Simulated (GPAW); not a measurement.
Runs of GPAW 26.7.0 on TaSe2. The structure is trigonal, space group P-3m1 (No. 164). The conventional cell has a = 3.510 Å, b = 3.510 Å, c = 6.600 Å, α = 90.00°, β = 90.00°, γ = 120.00°. Ta (site symmetry -3m) is surrounded by 6 Se at 2.60 Å. Around Se (site symmetry 3m) lie 3 Ta at 2.60 Å. The cell is a database's computed one.

| task | level | potentials or basis | cell | smearing | eigensolver | optimizer | fmax | max steps | target pressure | gap on the mesh (eV) | pressure (GPa) | relaxed volume (Å³/atom) | largest force (eV/Å) |
| --- | --- | --- | --- | --- | --- | --- | --- | --- | --- | --- | --- | --- | --- |
| relaxation of cell and atoms | BLYP+D4 | PAW data sets generated in the run's folder for this functional, pw | relaxed to -2 GPa | fermi-dirac 0.05 eV | davidson | FIRE | 0.05 eV/Å | 100 | -2 GPa | none | -2.2 | - | 0.05 |
| relaxation of cell and atoms | revPBE | the program's PAW data sets (release 1.2.1) made for this functional, pw | relaxed | fermi-dirac 0.05 eV | - | BFGS | 0.01 eV/Å | 60 | - | none | 0.0 | 32.07 | - |
| relaxation of cell and atoms | revPBE+D4 | the program's PAW data sets (release 1.2.1) made for this functional, pw | relaxed | fermi-dirac 0.05 eV | - | BFGS | 0.05 eV/Å | 60 | - | none | 0.0 | 21.08 | - |
| single point | PBE | GPAW PAW data sets (gpaw-data 1.2.1), pw | as given | gaussian 0.03 eV | - | - | - | - | - | none | (a) | - | (b) |
| band structure | PBEsol | PAW data sets generated in the run's folder for this functional, pw | as given | fermi-dirac 0.05 eV | - | - | - | - | - | - | -2.5 | - | 0.05 |

Alike in all rows: no spin polarisation; k mesh 9 × 9 × 4; cutoff (eV) 600.

Task: Estimate the missing entries.

Result: (a) 1.4; (b) 0.34.

Caveats: the real-space grid changes only in steps as the cell moves (some runs); this functional lacks dispersion, which binds the layers, so the pressure and a relaxed spacing across them are unreliable (some runs); the volume moved by over 15 % at a fixed basis, so the end points are rough (some runs); this functional lacks dispersion, which binds the layers, so the pressure and a relaxed spacing across them are unreliable, and here the layers came unbound (some runs); spin-orbit coupling is left out, which moves the levels of the heavy elements (some runs).

A k mesh can miss the band edges, and the runs leave out spin-orbit coupling on Se, Ta.

A gap of «none» marks a metal or a gap under the smearing width.

Wall-clock times with 3 atoms in the input: PBE single point, 35 s; PBEsol band structure, 70 s; revPBE cell relaxation, 12 min; revPBE+D4 cell relaxation, 13 min; BLYP+D4 cell relaxation, 24 min. They ran on one thread of Arm Neoverse V2. This isn't a like-for-like benchmark. The hosts were shared with other jobs, which can slow a run.
